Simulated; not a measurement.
# B₆As: competing structures

Level of theory: DFT PBE, scalar-relativistic, plane waves, PAW. All cells share a 420 eV cutoff and Γ-centred k meshes spaced at most 0.3 Å⁻¹ (0.19 for metals, 2π included).

Temperature and zero-point effects are left out. Larger cells and other orderings weren't all tried, so the list isn't exhaustive. The k mesh leaves about 4 meV/atom of noise in metals. No run is spin-polarised.

```csv
#,started from,space group,atoms,V (Å³/atom),ΔE (meV/atom),gap on mesh (eV)
1,database cell,R-3m (No. 166),14,9.3,0,2.65
2,sites of a reported CaB6 cell,Pm-3m (No. 221),7,10.3,730,0.00
```

The lowest structure: Space group R-3m (No. 166), trigonal, a = 6.154 Å, c = 11.922 Å. B on Wyckoff site h (6 atoms of the primitive cell) has 6 B at 1.78–1.90 Å; B on Wyckoff site h (6 atoms of the primitive cell) is coordinated by 5 B at 1.73–1.81 Å and 1 As at 2.01 Å; around As lie 3 B at 2.01 Å and 1 As at 2.41 Å. Its energy against the elements is -0.173 eV/atom. Formation energies are uncorrected and refer to the lowest elemental structures computed at the same level.

Space group R-3m:H (No. 166). a = 6.154 Å, b = 6.154 Å, c = 11.922 Å, α = 90.00°, β = 90.00°, γ = 120.00°
```tsv
atom	site	symmetry	x	y	z
B	18h	.m	0.2302	0.4604	0.7851
B	18h	.m	0.5167	0.4833	0.3054
As	6c	3m	0.3333	0.6667	0.2676
```

The second: Space group Pm-3m (No. 221), cubic, a = 4.158 Å. Around B lie 1 B at 1.66 Å and 4 B at 1.77 Å; As is coordinated by 24 B at 3.05 Å.

Run times: 6 of the runs behind this (inputs of 2 to 14 atoms) took 0.82 to 35 s of wall time each (median 12 s), on 1 to 8 threads of AMD EPYC 9R45 (Zen 5), where recorded. Some hosts were shared, so the times are rough. The program was a development build.
